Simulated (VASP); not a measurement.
TiS3:

```xyz
8
Lattice="4.9476 0.0000 0.0000 0.0000 3.3787 0.0000 -1.1595 0.0000 8.6707" Properties=species:S:1:pos:R:3 pbc="T T T"
Ti    2.5422    2.5340    7.3614
Ti    1.2459    0.8447    1.3093
S     0.1735    2.5340    2.8353
S     3.6146    0.8447    5.8354
S     0.0870    2.5340    8.2250
S     3.7011    0.8447    0.4457
S     2.2896    2.5340    2.8058
S     1.4985    0.8447    5.8649
```

Base run:

| Item | Value |
| --- | --- |
| Program | VASP 6.6.1 |
| Functional | LDA |
| Potentials or basis | VASP PAW LDA potentials, release 64 (Ti_sv, S) |
| Cutoff | 520 eV |
| k mesh | 5 × 6 × 3 |
| Occupations | fermi-dirac, width 0.05 eV |
| Spin | no spin polarisation |
| Hubbard terms | Ti d U = 2 eV |

Its results: band gap on the k mesh 0.37 eV, indirect (least direct gap 0.39 eV); pressure -3.9 GPa; largest force 1.209 eV/Å.

Question: The run is repeated on the same cell with these changes: hubbard terms from Ti d U = 2 eV to Ti d U = 3 eV. What comes out?

Answer: Band gap on the k mesh 0.46 eV, indirect (least direct gap 0.48 eV); pressure -3.1 GPa; largest force 1.149 eV/Å.

Caveats: an odd mesh through Γ misses points on the zone boundary, where band edges often lie; forces of over 1 eV/Å show positions far from the minimum, so gaps and moduli don't describe the material at rest.

Run times: of two timed runs behind this (LDA+U single point; inputs of 8 atoms), the shorter needed 3.5 min of wall time and the longer 3.7 min, on one MPI rank of Intel Xeon 6975P-C (Granite Rapids). Launch command: `mpirun -np 1 vasp_std > vasp.out`. The hosts were shared with other jobs.
